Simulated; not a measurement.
ZnSe:

```
Se Zn
1.0
     4.10770    0.00000    0.00000
     0.00000    4.10770    0.00000
     0.00000    0.00000    6.07035
Se Zn
2 2
Direct
  0.50000 0.00000 0.75372
  0.00000 0.50000 0.24628
  0.50000 0.50000 0.00000
  0.00000 0.00000 0.00000
```

Measurements of this composition are mostly on another form, of space group No. 216.

```yaml
Program: an electronic-structure code
Task: relaxation of cell and atoms
Functional: LDA
Potentials_or_basis: built-in PAW
Cutoff: "420 eV (not typed: the program's choice for these potentials)"
k_mesh: 5 × 5 × 4
Occupations: fermi-dirac, width 0.05 eV
Spin: no spin polarisation
```

At the start: volume 25.61 Å³/atom.

Problem. How do energy, volume and symmetry change on relaxing?

Solution. It ends after 8 steps and the volume is 20.82 Å³/atom (-18.7 %); space group P4/nmm (No. 129, to 0.05 Å).

Step by step:
```csv
step,energy change (eV),largest force (eV/Å),volume (Å³)
1,0.0000,0.6309,102.43
2,-0.1580,0.0085,92.25
3,-0.1847,0.0997,85.35
4,-0.1983,0.0852,83.48
5,-0.2060,0.0138,83.75
6,-0.2063,0.0021,83.13
7,-0.2063,0.0029,83.30
8,-0.2031,0.0013,83.30
```

Final structure:
```
Se Zn
1.0
     3.99000    0.00000    0.00000
     0.00000    3.99000    0.00000
     0.00000    0.00000    5.23231
Se Zn
2 2
Direct
  0.50000 0.00000 0.71969
  0.00000 0.50000 0.28031
  0.50000 0.50000 0.00000
  0.00000 0.00000 0.00000
```

Caveat: the volume moved by over 15 %; the plane-wave basis is chosen anew once the cell has moved, so the energies of steps on either side of that aren't comparable; the PAW data sets come from PBE, with cores solved anew for the run's functional, which leaves a small shift of forces and pressure.

Cost: the LDA cell relaxation behind this (4 atoms in its input) took 16 s of wall time on 2 threads of Arm Neoverse V2, with a peak memory of 0.4 GiB. Command: `dft run input.yaml --threads 2 --pin off --max-ram 5632MiB --backend cpu --events-out ev --progress --plain --runs-dir out`. The host was shared, and the program was a development build.
